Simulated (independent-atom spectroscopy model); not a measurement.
**Electron backscattering and penetration of Ca₃BN₃**

Material: Ca₃BN₃, density 2.777 g/cm³ (from a cell in the Crystallography Open Database). Monte Carlo simulation with 6000 electron tracks, free-atom Dirac elastic cross sections and the Joy-Luo stopping power; no straggling, secondaries or channelling.

Beam tilt 0° from the normal.

```csv
beam (keV),backscatter coefficient,mean exit energy / beam energy,depth holding 99 % of tracks (nm),median deposition depth (nm),radius holding 90 % of exits (nm)
3,0.19,0.63,130,46,73
10,0.18,0.63,940,330,540
25,0.18,0.61,4500,1600,2800
```

Run: 1.4 s of CPU time on 1 thread of Intel(R) Xeon(R) Processor @ 2.60GHz (shared host), peak memory 0.87 GiB.
